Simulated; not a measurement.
# Te2Mo: response to a stretch of c alone

Aim: apply a stretch of c alone to Te2Mo from -6 to +6 %, where the rest of the cell is held and the atoms relax, and follow energy, stress and any gap.

Computed with an electronic-structure code (DFT PBE, scalar-relativistic, plane waves, PAW, unless a step's input says otherwise).

2 further runs of the same task are left out: 2 set aside as unsound or not needed.

## (1) The structure to begin with

It takes space group P6_3/mmc (No. 194, hexagonal). The conventional cell has a = 3.557 Å, b = 3.557 Å, c = 15.332 Å, α = 90.00°, β = 90.00°, γ = 120.00°. Te (site symmetry 3m) has 3 Mo at 2.74 Å as nearest neighbours. Mo (site symmetry -6m2) has 6 Te at 2.74 Å as nearest neighbours.

Coordinates:

```cif
data_structure
_symmetry_space_group_name_H-M 'P 1'
_symmetry_Int_Tables_number 1
_cell_length_a 3.5567
_cell_length_b 3.5567
_cell_length_c 15.3316
_cell_angle_alpha 90.000
_cell_angle_beta 90.000
_cell_angle_gamma 120.000
_cell_volume 167.96
loop_
_atom_site_label
_atom_site_type_symbol
_atom_site_fract_x
_atom_site_fract_y
_atom_site_fract_z
_atom_site_occupancy
Te1 Te 0.33333 0.66667 0.63207 1
Te2 Te 0.66667 0.33333 0.13207 1
Te3 Te 0.66667 0.33333 0.36793 1
Te4 Te 0.33333 0.66667 0.86793 1
Mo1 Mo 0.33333 0.66667 0.25000 1
Mo2 Mo 0.66667 0.33333 0.75000 1
```

It goes back to an entry of the Materials Project.

This cell was relaxed beforehand with the same method: volume 27.99 Å³/atom, gap on the mesh 1.02 eV.

## (2) Zero strain

Contents of input.yaml:

```yaml
crystal:
  lattice:
    - [3.5566632826, 0.0, 0.0]
    - [-1.7783316413, 3.0801607555, 0.0]
    - [0.0, 0.0, 15.3316117682]
  atoms:
    - { symbol: Te, position: [0.3333333333, 0.6666666667, 0.6320701806] }
    - { symbol: Te, position: [0.6666666667, 0.3333333333, 0.1320701806] }
    - { symbol: Te, position: [0.6666666667, 0.3333333333, 0.3679298194] }
    - { symbol: Te, position: [0.3333333333, 0.6666666667, 0.8679298194] }
    - { symbol: Mo, position: [0.3333333333, 0.6666666667, 0.25] }
    - { symbol: Mo, position: [0.6666666667, 0.3333333333, 0.75] }
basis:
  ecutwfc: 420
kpoints:
  mp_grid: { grid: [12, 12, 2] }
hamiltonian:
  xc: pbe
scf:
  occupations: { method: gaussian, width: 0.02 }
output:
  forces: true
  stress: true
  eigenvalues: true
```

Run with:

```bash
> dft run input.yaml --threads 1 --pin off --max-ram 2560MiB --backend cpu --events-out ev --progress --plain --runs-dir out
```

The session goes on with these runs: the gap over the whole zone; strain -2.0 %; seeking the band edges at -2.0 %; the cell strained by +2.0 %; the gap over the whole zone at +2.0 %; the cell strained by -4.0 %; the gap over the whole zone at -4.0 %; At +4.0 %; band edges over the zone at +4.0 %; the cell strained by -6.0 %; the gap over the whole zone at -6.0 %; strain +6.0 %; the gap over the whole zone at +6.0 %.

**Question.** What will these runs give? Wanted: gap shift, negative and positive side.

The runs gave:

| quantity | value |
| --- | --- |
| largest energy cost | 3.1 meV/atom at -6.0 % |
| gap shift, negative and positive side | +18, +17 meV per % |

**Reading.** One stiffness does not describe the range: the innermost pair gives (1/V) d²E/dε² = 5 GPa and a cubic fit over all points 6 GPa. The gap runs from 0.84 eV at -6.0 % through 0.97 to 1.05 eV at +6.0 %, and changes between direct and indirect on the way. Spin-orbit coupling is left out, which matters for the bands of Te. Layers here are held mostly by dispersion, which this level lacks, so their spacing and the stiffness across them are unreliable there.

**Sources of the measured values.**

Refinement of the X-ray pair distribution function of a ground, Te-flux-grown powder at 300 K gives a = 3.5186 Å and c = 13.9631 Å [11]. The smallest, indirect gap was measured in three ways on crystals grown by chemical vapour transport: 0.83 ± 0.05 eV from the threshold voltages of ionic-liquid-gated flakes at 270 K, 0.88 ± 0.05 eV from the extrapolated optical absorption edge at room temperature, and 0.96 ± 0.02 eV from tunnelling band onsets at 77 K [3]. The errors stand for band tails, the unknown energy of the phonon involved and sample-to-sample scatter, respectively [3]. Cooling widens the gap, which may explain part of the higher tunnelling value. Ellipsometry on exfoliated multilayers places the A exciton at 1.062 eV [10]; this is a bound state, so it lies below the direct quasiparticle gap. At 1550 nm the refractive index is about 4.84 in-plane and 3.3 out-of-plane [10], the latter being harder to determine by this technique. Photoemission from bulk-like flakes at 30–40 K gives a valence-band splitting at K of 252 meV, larger than in the monolayer and bilayer [8]. The splitting contains both spin-orbit and interlayer coupling, so a scalar-relativistic calculation is no match for it. The hole mass fitted at K along Γ–K is 1.56 m₀, about 2.5 times the value calculated in the same paper [8]; it depends on the fit range and should be used with caution.

Room-temperature Raman spectra of commercial crystals show E₂g² at 26.9, E₁g at 119.6 (edge plane only), A₁g at 173.3 and E₂g¹ at 234.0 cm⁻¹ with 632.8 nm excitation [1]. With 488 nm excitation, A₁g is at 174.47 cm⁻¹ and the high-frequency in-plane mode, there labelled E₂g², at 235.80 cm⁻¹ [2]; the two sets thus differ by 1–2 cm⁻¹. Bands at 143.3, 183.4, 201.7 and 207.4 cm⁻¹ are assigned to second-order processes at M [1] and are not zone-centre frequencies. The silent bulk modes B₂g (40.3 cm⁻¹), E₂u (117.2 cm⁻¹) and B₁u (168.9 cm⁻¹) are derived from a force-constant fit to N-layer Raman data [4]. The infrared-active E₁u mode appears at 235 cm⁻¹ in absorption spectra taken under pressure [5]. Resistivity indicates metallization at 15 GPa [6]. Muon spin rotation finds a local field that saturates at 200 mT at low temperature, read as long-range magnetic order below about 40 K [11]. A later study concludes that the host has no intrinsic magnetic order and that the signal comes from a magnetic muonium state [7]; on that reading the field does not describe the undisturbed crystal. In a few-layer film on sapphire with Te:Mo = 1.91, the Mo 3d₅/₂ and 3d₃/₂ binding energies are 227.8 and 230.9 eV, and those of Te 3d₅/₂ and 3d₃/₂ are 572.4 and 582.8 eV [9]. The separation of the two 3d₅/₂ levels, 344.7 eV [9], does not depend on the energy reference and is the safer quantity to compare.

Sources

[1] "Polarization analysis of first- and second-order Raman scattering from MoTe$_2$ single crystal" (2016, arXiv:1612.06218)
[2] "MBE growth of 2H-MoTe2 and 1T'-MoTe2 on 3D substrates" (2017, arXiv:1705.00651)
[3] "Surface transport and band gap structure of exfoliated 2H-MoTe$_2$ crystals" (2014, arXiv:1407.1219)
[4] "Unified description of the optical phonon modes in $N$-layer MoTe$_2$" (2015, arXiv:1509.02823)
[5] "Broadband infrared study of pressure-tunable Fano resonance and metallization transition in 2H-MoTe2" (2022, doi:10.1038/s41598-022-22089-0)
[6] "Superconductivity in Weyl Semimetal Candidate MoTe2" (2015, arXiv:1508.03502)
[7] "Hydrogen-impurity induced unconventional magnetism in semiconducting molybdenum ditelluride" (2022, arXiv:2206.03051)
[8] "Direct Measurement of the Electronic Structure and band gap nature of atomic-layer-thick 2H-MoTe2" (2020, arXiv:2001.05894)
[9] "Structural and Electrical Properties of MoTe$_2$ and MoSe$_2$ Grown by Molecular Beam Epitaxy" (2016, arXiv:1603.02656)
[10] "Optical Constants of Several Multilayer Transition Metal Dichalcogenides Measured by Spectroscopic Ellipsometry in the 300–1700 nm Range: High Index, Anisotropy, and Hyperbolicity" (2022, doi:10.1021/acsphotonics.2c00433)
[11] "Magnetism in Semiconducting Molybdenum Dichalcogenides" (2017, arXiv:1711.05392)

Run times: 15 timed runs behind this (inputs of 6 atoms) took 12 to 89 s of wall time each (median 45 s), on one thread of Intel Xeon Platinum 8375C (Ice Lake). Among them: PBE single point, 12 s; PBE relaxation (6 runs), 56 to 62 s each; PBE cell relaxation, 89 s. This isn't a like-for-like benchmark. The machines were shared, and the program was a development build.
